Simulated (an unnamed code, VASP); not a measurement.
Two plane-wave programs on CsH

```
Cs H
1.0
     0.00000    3.15796    3.15796
     3.15796    0.00000    3.15796
     3.15796    3.15796    0.00000
Cs H
1 1
Direct
  0.00000 0.00000 0.00000
  0.50000 0.50000 0.50000
```

Alike in both runs: functional PBE; dispersion D3(BJ); k mesh 8 × 8 × 8; occupations gaussian, width 0.02 eV; no spin polarisation.

The unnamed code relaxed the structure, and its values are those at the end. VASP's run is a single point on that final structure, the one shown.

|  | VASP | unnamed code |
| --- | --- | --- |
| version | VASP 6.6.1 | unnamed code |
| potentials or method | VASP PAW PBE potentials, release 64 (Cs_sv, H) | scalar-relativistic, plane waves, PAW |
| plane-wave cutoff (eV) | 520 | 420 |
| valence electrons in the cell | 10 | 10 |

The unnamed code gave:

| Quantity | Value |
| --- | --- |
| gap on the k mesh at the Fermi level (eV) | 2.30 |
| least direct gap on the mesh (eV) | 2.30 |
| pressure (GPa) | 0.0 |

Task: What did VASP give for the same quantities?

Result: gap on the k mesh at the Fermi level (eV): 2.28; least direct gap on the mesh (eV): 2.28; pressure (GPa): 0.0.

Caveats: spin-orbit coupling is left out, which moves the levels of the heavy elements. A k mesh can miss the band edges.

Cost of the runs:

|  | unnamed code | VASP |
| --- | --- | --- |
| wall time | 3.7 s | not given |
| run on | 1 thread | 1 core |
| processor | AMD EPYC 9R14 (Zen 4) | Intel Xeon 6975P-C (Granite Rapids) |
| launch command | `dft run input.yaml --threads 1 --pin off --max-ram 2560MiB --backend cpu --events-out ev --progress --plain --runs-dir out` | `mpirun -np 1 vasp_std > vasp.out` |

Each run was timed once on a shared host, so it is rough. The unnamed code's time covers its whole relaxation, of 4 steps. The unnamed code was a development build.
